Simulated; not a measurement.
A plane-wave DFT run (scalar-relativistic PAW potentials unless the input names others): input and command.

```yaml
crystal:
  lattice:
    - [2.9764078228, 0.0, 0.0]
    - [0.0, 2.9764078228, 0.0]
    - [0.0, 0.0, 26.4410195571]
  atoms:
    - { symbol: Ru, position: [0.5, 0.5, 0.3214702059] }
    - { symbol: Al, position: [0.0, 0.0, 0.3777541139] }
    - { symbol: Ru, position: [0.5, 0.5, 0.4340380218] }
    - { symbol: Al, position: [0.0, 0.0, 0.4895652445] }
    - { symbol: Ru, position: [0.5, 0.5, 0.5475026899] }
    - { symbol: Al, position: [0.0, 0.0, 0.594989304] }
    - { symbol: H, position: [0.0, 0.0, 0.6828304587] }
basis:
  ecutwfc: 420
kpoints:
  mp_grid: { grid: [10, 10, 1] }
hamiltonian:
  xc: pbesol
scf:
  occupations: { method: gaussian, width: 0.1 }
  max_iter: 1
output:
  forces: true
  eigenvalues: true
  stress: true
efield:
  axis: 3
  dipole_correction: true
  ramp_width: 0.04
```

```bash
dft run input.yaml --threads 1 --pin off --max-ram 2560MiB --backend cpu --events-out ev --progress --plain --runs-dir out
```

Abridged log:
```
Basis set: ecut = 420 eV, 4453 PW (Γ), exchange–correlation on 40×40×360 points (8 copies of the dense FFT grid, shifted against one another)
Bands: 36, of which v1, the nominal top of the filled ones, is band 29 counted from 1 (28 counted from 0)
Symmetry: 8 space group operations
k-points: 21 of 100
SCF iter   1: F=—  HF=-19037.925736 eV  |F-HF|=—  |Δ(HF+E_count)|=         —  Δρ=1.61e-2  dr2=9.61e0  ethr=1.77e-3  p=-0.116 e·Å  D=-8.98e-2 V/Å  ΔV_dip=2.38 eV  dr2_dipole=4.45e0  V_vac-E_F(+/−)=6.79/4.41 eV  ⟨swp⟩=8.5  Hψ=9178  notcnv=0
efield: sawtooth ramp at fractional position 0.9822 (placed from the atoms, in the widest stretch of the axis that holds none; the zero of the levels goes with the place), width 0.0400; the density the first Hamiltonian is built on has a dipole p = -0.116 e·Å; the dipole correction subtracts the counter field D = -8.98e-2 V/Å, which shifts the + side's vacuum level by +2.38 eV against the − side's; the planar-averaged density in the ramp window peaks in size at 5.5e-5 e/Å³
WARN: efield: at this solve's end the planar-averaged density reaches 1.17e-4 e/Å³ inside the ramp window [0.9443, 0.0600] (bound 1e-5 e/Å³), and -1.16e-4 e/Å³ on another of its planes; by the running means of the window's planes the mean density over a ramp is at most 7.58e-5 e/Å³, which is held to the bound (the quickstart, § The vacuum guard, A window that rings); the window's nearer edge stands 6.91 Å from this solve's nearest atom along the axis. Its work functions, free energy, forces, stress, dipole, levels and responses can be off, and this figure does not tell by how much. A short vac ...
```

Task: Find the fault.

Result: The fault is too few SCF iterations (scf.max_iter: not typed → 1, the first being the value of the sound run). Setting it back cures it. The log, from which this was withheld above, says: «Error: did not converge after 1 iterations: dr2 = 9.61e0 (threshold 1.00e-7), under the density mixer `msr1`, which `scf.mixing.algorithm: auto` chose by the deck's other keys (type `scf.mixing.algorithm: msr1` to keep it); raise `scf.max_iter`, which need not help a stalled SCF, or adjust the mixing (`scf.mixing`) or, under a smearing, its width (`scf.occupations.width` …» The run stopped without converging. A reference run from the same start on usual settings converged with pressure -1.90 GPa (averaged over a cell that holds vacuum), largest force 2.930 eV/Å, no gap on the mesh.

It took 18 s on 1 thread of Intel(R) Xeon(R) Processor @ 2.50GHz (Skylake/Cascade Lake), with other jobs on the host, peak memory 0.41 GiB.